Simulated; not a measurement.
The system is TiPd.

```
Pd Ti
1.0
     3.18000    0.00000    0.00000
     0.00000    3.18000    0.00000
     0.00000    0.00000    3.18000
Pd Ti
1 1
Direct
  0.00000 0.00000 0.00000
  0.50000 0.50000 0.50000
```

- Program: an electronic-structure code
- Task: relaxation of cell and atoms
- Functional: PBEsol
- Potentials or basis: built-in PAW
- Cutoff: 420 eV (not typed: the program's choice for these potentials)
- k mesh: 8 × 8 × 8
- Occupations: fermi-dirac, width 0.05 eV
- Spin: no spin polarisation

At the start: volume 16.08 Å³/atom.

**Question.** Where does the relaxation end?

**Answer.** It ends after 5 steps and the volume is 15.38 Å³/atom (-4.4 %); space group Pm-3m (No. 221, to 0.05 Å).

The path:
```
step  energy change (eV)  largest force (eV/Å)  volume (Å³)
   1              0.0000                0.0000        32.16
   2             -0.0312                0.0000        30.87
   3             -0.0315                0.0000        30.75
   4             -0.0315                0.0000        30.76
   5             -0.0312                0.0000        30.76
```

Final structure:
```
Pd Ti
1.0
     3.13313    0.00000    0.00000
     0.00000    3.13313    0.00000
     0.00000    0.00000    3.13313
Pd Ti
1 1
Cartesian
  0.0000 0.0000 0.0000
  1.5666 1.5666 1.5666
```

Caveat: the plane-wave basis is chosen anew once the cell has moved, so the energies of steps on either side of that aren't comparable; the PAW data sets come from PBE, with cores solved anew for the run's functional, which leaves a small shift of forces and pressure.

Time and hardware: the PBEsol cell relaxation behind this (2 atoms in its input) took 1.6 s of wall time on 2 threads of AMD EPYC 9R45 (Zen 5), with a peak memory of 0.36 GiB. Launch command: `dft run input.yaml --threads 2 --pin off --max-ram 5632MiB --backend cpu --events-out ev --progress --plain --runs-dir out`. The host was shared, and the program was a development build.
